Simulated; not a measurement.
**HfSeS: an axial (c/a) deformation path**

The task here is to estimate one member of a computed series from the others.

Method: DFT PBEsol, scalar-relativistic, plane waves, PAW.

## The system as given

The structure is trigonal, space group P3m1 (No. 156). The conventional cell has a = 3.702 Å, b = 3.702 Å, c = 6.283 Å, α = 90.00°, β = 90.00°, γ = 120.00°. Hf (site symmetry 3m) has 3 S at 2.54 Å and 3 Se at 2.67 Å as nearest neighbours. Se (site symmetry 3m) has 3 Hf at 2.67 Å as nearest neighbours. S (site symmetry 3m) is surrounded by 3 Hf at 2.54 Å.

As a file:

```cif
data_structure
_symmetry_space_group_name_H-M 'P3m1'
_symmetry_Int_Tables_number 156
_cell_length_a 3.7020
_cell_length_b 3.7020
_cell_length_c 6.2832
_cell_angle_alpha 90.000
_cell_angle_beta 90.000
_cell_angle_gamma 120.000
_cell_volume 74.57
loop_
_atom_site_label
_atom_site_type_symbol
_atom_site_symmetry_multiplicity
_atom_site_Wyckoff_symbol
_atom_site_fract_x
_atom_site_fract_y
_atom_site_fract_z
_atom_site_occupancy
Hf1 Hf 1 c 0.66667 0.33333 0.98812 1
Se1 Se 1 a 0.00000 0.00000 0.24248 1
S1 S 1 b 0.33333 0.66667 0.76939 1
```

It goes back to an entry of the Materials Project, which need not be the stable form.

The cell is taken as given, not relaxed at this level.

The first run:

At fixed volume and fractional coordinates, lengths along (0.000, 0.000, 1.000) are scaled against those across it; ρ is that ratio over its starting value.

File input.yaml:

```yaml
crystal:
  lattice:
    - [3.9081229795, 0.0, 0.0]
    - [-1.9540614897, 3.3845337814, 0.0]
    - [0.0, 0.0, 5.637988151]
  atoms:
    - { symbol: Hf, position: [0.6666666667, 0.3333333333, 0.98812109] }
    - { symbol: Se, position: [0.0, 0.0, 0.24248426] }
    - { symbol: S, position: [0.3333333333, 0.6666666667, 0.76939465] }
basis:
  ecutwfc: 420
kpoints:
  mp_grid: { grid: [9, 9, 6] }
hamiltonian:
  xc: pbesol
scf:
  occupations: { method: gaussian, width: 0.05 }
output:
  forces: true
  stress: true
  eigenvalues: true
```

Among the steps run: ρ = 0.850; ρ = 1.200; Point ρ = 0.920; ρ = 1.100; Point ρ = 0.960; ρ = 1.050; Point ρ = 0.800; At ρ = 1.300.

One of the session's tables, all rows but one given; the rest of the session is left out.

It belongs to the step «The scan collected». The scan, with free energies counted from the undisturbed cell:

```
    ρ  ΔE (meV/atom)  pressure (GPa)  gap on the mesh (eV)
0.800          167.1            -4.0                  0.72
0.850          100.2            -3.2                  0.85
0.920           35.0            -2.2                  0.96
0.960              ?               ?                     ?
1.000            0.0            -1.4                  0.72
1.050           -0.6            -1.1                  0.44
1.100           15.3            -0.8                  0.14
1.200           88.8            -0.8                  0.00
1.300          202.5            -1.3                  0.00
```

Estimate the missing values for ρ = 0.960.

Worked estimate for «ΔE (meV/atom)». A straight line through the neighbours (0.920, 35.0) and (1.000, 0.0) gives 35.0 + (0.0 − 35.0) × (0.960 − 0.920) / (1.000 − 0.920) = 17.5; a parabola fitted to 4 rows on both sides gives 12.2.

The run gave: ΔE (meV/atom): 12.2; pressure (GPa): -1.8; gap on the mesh (eV): 0.95. In «ΔE (meV/atom)» the line misses by +5.3 and the parabola by 0.0.

Where the gap reads zero, the mesh chosen for the insulator is on the coarse side.

Caveats from the session: Layers here are held mostly by dispersion, which this level lacks, so their spacing and the stiffness across them are unreliable there.

Run times: 8 of the runs behind this (PBEsol single point; inputs of 3 atoms) took 4.1 to 4.9 s of wall time each (median 4.7 s), on one thread (processor not recorded). The program was a development build.
